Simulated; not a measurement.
Notes on LaH₂

```
H La
1.0
     0.00000    2.84188    2.84188
     2.84188    0.00000    2.84188
     2.84188    2.84188    0.00000
H La
2 1
Direct
  0.25000 0.25000 0.25000
  0.75000 0.75000 0.75000
  0.00000 0.00000 0.00000
```

Method: r2SCAN, no spin polarisation; PAW, plane waves to 500 eV, 10×10×10 Γ-centred mesh, cold occupations (width 0.226 eV), atoms fixed.

Q: What is the formation energy?

A: -0.74 eV an atom against the elements' usual phases (free molecules for gases, crystals otherwise, with no correction for O₂ or N₂), so it is bound against them; other compounds may still compete. Relaxing would lower it.

Q: Is the cell too large or too small?

A: The pressure is -0.6 GPa (compression positive), so with the atoms held at these fractions the cell would first shrink.

Q: Give the Bader charges.

A: Bader charges in e: La +1.59, H -0.79. In the mean La gives up most and H takes most.

Q: Metal or insulator?

A: It is a metal, with about 0.94 states/eV a cell as the mean within 0.25 eV of the Fermi level, mostly La d (83 %).

Origin: a database entry at a rescaled volume. Caveats: wide smearing; f levels without a U or exact exchange are poorly placed.

The run behind this (3 atoms in its input) needed 13 s of wall time on one thread (processor not recorded). Command: `dft run input.yaml --threads 1 --pin off --max-ram 2560MiB --backend cpu --events-out ev --progress --plain --runs-dir out`. The program was a development build.
